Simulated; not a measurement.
## Na₂Se: levels along high-symmetry lines

```yaml
crystal:
  lattice:
    - [0.00000, 3.40450, 3.40450]
    - [3.40450, 0.00000, 3.40450]
    - [3.40450, 3.40450, 0.00000]
  atoms:
    - { symbol: Na, position: [0.25000, 0.25000, 0.25000] }
    - { symbol: Na, position: [0.75000, 0.75000, 0.75000] }
    - { symbol: Se, position: [0.00000, 0.00000, 0.00000] }
```

Atoms are numbered in the order listed.

Conventional cell: a = 6.809 Å, b = 6.809 Å, c = 6.809 Å, α = 90.00°, β = 90.00°, γ = 90.00°. Na (atom 1) is surrounded by 4 Se at 2.95 Å. Around Se (atom 3) lie 8 Na at 2.95 Å.

The cell is COD entry 1011378, as deposited and not checked against the literature; nothing was relaxed. It is an old determination, and later ones may differ.

Theory: DFT, PBE, all-electron LAPW, scalar-relativistic.

Sampling and basis: a Γ-centred 6×6×6 k mesh, Fermi–Dirac smearing of 0.02 eV, basis error target 0.5 meV/atom, no spin polarisation.

Points in fractions of the reciprocal vectors of this cell: Γ (0, 0, 0), X (0.5, 0, 0.5), U (0.625, 0.25, 0.625), K (0.375, 0.375, 0.75), L (0.5, 0.5, 0.5), W (0.5, 0.25, 0.75). The path joins them by straight lines in the order Γ–X–U–K–Γ–L–W–X; legs that retrace an earlier one aren't tabulated. Energies are in eV from the top of the valence band.

(1) Is there a gap, and where are the band edges?

(2) List the levels between -5 and 5 eV at the symmetry points.

## Answers

(1) 2.06 eV, direct at Γ.

(2) 
Γ: 0.00 (×3), 2.06
X: -1.56, -0.52 (×2), 3.50
U: -1.32, -1.01, -0.40, 4.19
K: -1.32, -1.01, -0.40, 4.19
L: -1.73, -0.16 (×2), 4.14
W: -1.10 (×2), -0.64, 4.56

The run behind this (3 atoms in its input) took 22 s (wall time) on one thread (processor not recorded). Command: `dft run input.yaml --threads 1 --pin off --max-ram 3072MiB --backend cpu --events-out ev --progress --plain --runs-dir out`. The program was a development build.
